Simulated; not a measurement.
**CuPt, one cell by several methods**

```
CELL_PARAMETERS angstrom
1.34389 0.77589 4.18709
-1.34389 0.77589 4.18709
0.00000 -1.55179 4.18709
ATOMIC_POSITIONS crystal
Cu 0.00000 0.00000 0.00000
Pt 0.50000 0.50000 0.50000
```

Atoms are numbered in the order listed.

Structure from Materials Project entry mp-644311 (possibly hypothetical), not relaxed further. The listed cell was then made from it by scaling, straining or moving an atom.

Spin polarisation is left out, and whether a magnetic state lies lower isn't shown here.

Spin–orbit coupling is left out, though it moves levels of the heavy atoms by tenths of an eV or more.

Levels of theory: DFT, r2SCAN, PAW with the program's default frozen-core files, scalar-relativistic; DFT, r2SCAN, all-electron PAW with datasets made for the crystal, scalar-relativistic.

For PAW: a Γ-centred 17×17×17 k mesh, Fermi–Dirac smearing of 0.08 eV, cutoff 500 eV, no spin polarisation; the PAW files were made with PBE, and the program remakes their frozen cores for this functional. The crystal-made all-electron datasets (AE datasets) take a cutoff of 300 eV at this cell. The runs share mesh, smearing and spin set-up. Plane-wave (PAW) pressures include the program's estimate of the Pulay term.

Stress and pressure are positive in compression.

The change that made this cell: volume scaled by 0.96.

Spin–orbit coupling is left out, which moves gradients at and beside heavy atoms by some per cent and at worst by a factor of two.

In a metal, gradients converge slowly with the k mesh: the values move by tens of per cent from one mesh to another, at times in sign, so only the comparison on one mesh counts.

PAW results:

| quantity | PAW |
| --- | --- |
| pressure (GPa) | 9.19 |
| stress xx (GPa) | 8.76 |
| stress zz (GPa) | 10.03 |
| field gradient Vzz at Cu1 (10²¹ V/m²) | -2.69 |

(1) What does all-electron PAW (datasets made for this crystal) give for the same quantities?

Answers

(1) 
```json
{"quantity": "pressure (GPa)", "AE datasets": "9.15"}
{"quantity": "stress xx (GPa)", "AE datasets": "8.73"}
{"quantity": "stress zz (GPa)", "AE datasets": "9.98"}
{"quantity": "field gradient Vzz at Cu1 (10²¹ V/m²)", "AE datasets": "-2.73"}
```

Cost: of two timed runs behind this (inputs of 2 atoms), the shorter took 24 s of wall time and the longer 1.7 min, on one thread of Intel Xeon Platinum 8488C (Sapphire Rapids). Launch command: `dft run input.yaml --threads 1 --pin off --max-ram 2048MiB --backend cpu --events-out ev --progress --plain --runs-dir out`. The hosts were shared with other jobs. The program was a development build.
